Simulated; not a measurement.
**Magnetic orders of YCo₄B**

All numbers below come from DFT PBE, scalar-relativistic, plane waves, PAW.

```
Y Co B
1.0
     4.99235    0.00000    0.00000
    -2.49617    4.32350    0.00000
     0.00000    0.00000    3.50456
Y Co B
1 4 1
Direct
  0.66667 0.33333 0.00000
  0.68459 0.84230 0.50000
  0.15770 0.84230 0.50000
  0.15770 0.31541 0.50000
  0.33333 0.66667 0.00000
  0.00000 0.00000 0.00000
```

```json
{"plane-wave cutoff": "420 eV", "Γ-centred k-mesh": "12×12×10", "occupation rule": "Gaussian smearing, 0.1 eV", "list of starting moments (μB, in atom order)": "0 3 3 3 3 0", "check for lower electronic states after the SCF": "off"}
```

All runs keep this geometry, which isn't relaxed for the lowest state (largest force there 0.012 eV/Å, pressure -1.0 GPa; forces reach 0.21 eV/Å in another state) and needn't be a stable compound; relaxing each order would shift the differences by some 6 meV/atom, going by the pressures and a bulk modulus of about 150 GPa. The large starts are 0 4.5 4.5 4.5 4.5 0 μB. Site moments are spin moments in atom-centred spheres that scale with the neighbour distance. The states are those that the runs reached from these starts; a lower one can exist. No antiferromagnetic start is among these.

```
                          start ends energy above lowest (meV/atom) site moments (μB) gap on mesh (eV) P (GPa)
                        no spin non-magnetic                            39.3                    none over 0.05             metal     -4.8
                  ferromagnetic ferromagnetic                            0.00  Y -0.13, Co +1.04 (×3), Co +1.53             metal     -1.0
large parallel starting moments ferromagnetic                            0.00  Y -0.13, Co +1.04 (×3), Co +1.53             metal     -1.0
```

Cost: 3 runs of about 6.9 core-minutes in all, on Arm Neoverse V2 (shared hosts).